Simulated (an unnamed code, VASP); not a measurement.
# BAs in VASP and in the unnamed code

The input INCAR:

```
SYSTEM = BAs
PREC = Accurate
ENCUT = 520
EDIFF = 1E-6
ISMEAR = -1
SIGMA = 0.05
LREAL = .False.
LASPH = .True.
NELM = 80
ALGO = Normal
ISIF = 2
LWAVE = .False.
LCHARG = .False.
GGA = PE
NBANDS = 11
```

KPOINTS

```
Automatic mesh
0
Gamma
  10 10 10
  0 0 0
```

The input POSCAR:

```
BAs
1.0
    0.0000000000      2.3885000000      2.3885000000
    2.3885000000      0.0000000000      2.3885000000
    2.3885000000      2.3885000000      0.0000000000
As B
1 1
Direct
    0.7496230000      0.7495860000      0.7316970000
    0.0033120000     -0.0222670000     -0.0148580000
```

Contents of input.yaml:

```yaml
crystal:
  lattice:
    - [0.0, 2.3885, 2.3885]
    - [2.3885, 0.0, 2.3885]
    - [2.3885, 2.3885, 0.0]
  atoms:
    - { symbol: As, position: [0.749623, 0.749586, 0.731697] }
    - { symbol: B, position: [0.003312, -0.022267, -0.014858] }
kpoints:
  mp_grid: { grid: [10, 10, 10] }
scf:
  occupations: { method: fermi_dirac, width: 0.05 }
hamiltonian:
  xc: pbe
  pseudopotentials: { kind: all_electron, lapw: { basis_error: 0.001 } }
output:
  forces: true
  stress: true
  eigenvalues: true
  populations: true
```

Change from the starting cell: atoms moved at random, drawn with an rms of 0.05 Å.

Alike in both runs: task single point; functional PBE; k mesh 10 × 10 × 10; occupations fermi-dirac, width 0.05 eV; no spin polarisation.

```csv
,VASP,unnamed code
version,VASP 6.6.1,unnamed code
potentials or method,"VASP PAW PBE potentials, release 64 (As, B)","all-electron LAPW, scalar-relativistic"
plane-wave cutoff (eV),520,see its input
```

The unnamed code gave:

- gap on the k mesh at the Fermi level (eV): 0.66
- least direct gap on the mesh (eV): 2.40
- pressure (GPa): 3.0
- largest component of the traceless stress (GPa): 1.78
- rms of the force components (eV/Å): 0.575

**Question.** What did VASP give for the same quantities?

**Answer.** gap on the k mesh at the Fermi level (eV): 0.65; least direct gap on the mesh (eV): 2.40; pressure (GPa): 3.7; largest component of the traceless stress (GPa): 1.87; rms of the force components (eV/Å): 0.583.

Atom by atom the forces differ by 0.008 eV/Å (rms over components). The unnamed code ran all-electron here, so the differences hold the error of VASP's frozen core and of both bases.

Caveats: forces of over 1 eV/Å show positions far from the minimum, so gaps and moduli don't describe the material at rest (VASP). A k mesh can miss the band edges.

Run times:

|  | VASP | unnamed code |
| --- | --- | --- |
| wall time | not given | 124 s |
| run on | 1 core | 1 thread |
| processor | AMD EPYC 7R43 (Zen 3) | Arm Neoverse V1 |
| launch command | `mpirun -np 1 vasp_std > vasp.out` | `dft run input.yaml --threads 1 --pin off --max-ram 2560MiB --backend cpu --events-out ev --progress --plain --runs-dir out` |

Each time is that of a single run on a shared host, so it is rough. A time includes anything else that the run computed. The unnamed code was a development build. These times show the scale of the cost.
